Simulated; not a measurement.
Level of theory: DFT PBE, scalar-relativistic, plane waves, PAW. All cells share a 420 eV cutoff and Γ-centred k meshes spaced at most 0.3 Å⁻¹ (0.19 for metals, 2π included).

All energies are static (0 K, no zero-point motion). Larger cells and other orderings weren't all tried, so the list isn't exhaustive. The k mesh leaves about 4 meV/atom of noise in metals. No run is spin-polarised.

9 distinct structures were compared, and only named types are asked about.

(1) Which is lower for SnS, the tungsten carbide or the CoSn (Sn on Co sites) structure, and by how much?

(2) Which is lower for SnS, the NaTl (B32) or the CoSn (Sn on Co sites) structure, and by how much?

(3) Which is lower for SnS, the CoSn (Sn on Co sites) or the rock salt structure, and by how much?

Answers

(1) The tungsten carbide structure, by 220 meV/atom. It takes 25.0 Å³/atom against 26.5.

(2) The CoSn (Sn on Co sites) structure, by 365 meV/atom. It takes 26.5 Å³/atom against 22.1.

(3) The rock salt structure, by 352 meV/atom. It takes 25.0 Å³/atom against 26.5.

Cost: 17 of the runs behind this (PBE cell relaxation; inputs of 2 to 32 atoms) needed 6.7 s to 6.6 min of wall time each (median 1.8 min), on 1 to 4 threads of various Arm Neoverse and Intel Xeon processors (where recorded). Some hosts were shared, and the program was a development build.
